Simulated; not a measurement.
The system is I.

```
CELL_PARAMETERS angstrom
2.53835 -3.70662 0.00000
2.53835 3.70662 0.00000
-1.62087 0.00000 2.38110
ATOMIC_POSITIONS crystal
I 0.50000 0.50000 0.50000
```

* Program: an electronic-structure code
* Task: relaxation of cell and atoms
* Functional: PBEsol
* Dispersion: D3(BJ)
* Potentials or basis: built-in PAW
* Cutoff: 420 eV (not typed: the program's choice for these potentials)
* k mesh: 7 × 7 × 11
* Occupations: fermi-dirac, width 0.05 eV
* Spin: no spin polarisation

At the start: volume 44.81 Å³/atom.

Where does the relaxation end?

It ends after 11 steps and the volume is 34.34 Å³/atom (-23.4 %); space group Immm (No. 71, to 0.05 Å).

The path:
| step | energy change (eV) | largest force (eV/Å) | volume (Å³) |
| --- | --- | --- | --- |
| 1 | 0.0000 | 0.0000 | 44.81 |
| 2 | -0.0253 | 0.0000 | 41.70 |
| 3 | -0.0563 | 0.0000 | 38.18 |
| 4 | -0.0839 | 0.0000 | 35.43 |
| 5 | -0.1035 | 0.0000 | 33.62 |
| 6 | -0.1267 | 0.0000 | 32.97 |
| 7 | -0.1360 | 0.0000 | 33.96 |
| 8 | -0.1369 | 0.0000 | 34.09 |
| 9 | -0.1370 | 0.0000 | 34.15 |
| 10 | -0.1371 | 0.0000 | 34.34 |
| 11 | -0.1364 | 0.0000 | 34.34 |

Final structure:
```
CELL_PARAMETERS angstrom
2.19925 -3.46941 -0.36304
2.19925 3.46941 -0.36304
-1.74490 0.00000 2.53842
ATOMIC_POSITIONS crystal
I 0.50000 0.50000 0.50000
```

Caveat: the volume moved by over 15 %; the plane-wave basis is chosen anew once the cell has moved, so the energies of steps on either side of that aren't comparable; an odd number of electrons without spin polarisation forces a metal; a magnetic or distorted state may lie lower; pairwise dispersion overbinds metals, which lowers pressure and volume; the PAW data sets come from PBE, with cores solved anew for the run's functional, which leaves a small shift of forces and pressure.

Cost: the PBEsol+D3(BJ) cell relaxation behind this took 32 s of wall time on 2 threads of Arm Neoverse V2, with a peak memory of 0.38 GiB. The command was `dft run input.yaml --threads 2 --pin off --max-ram 5632MiB --backend cpu --events-out ev --progress --plain --runs-dir out`. The host was shared, so the time is rough. The program was a development build.
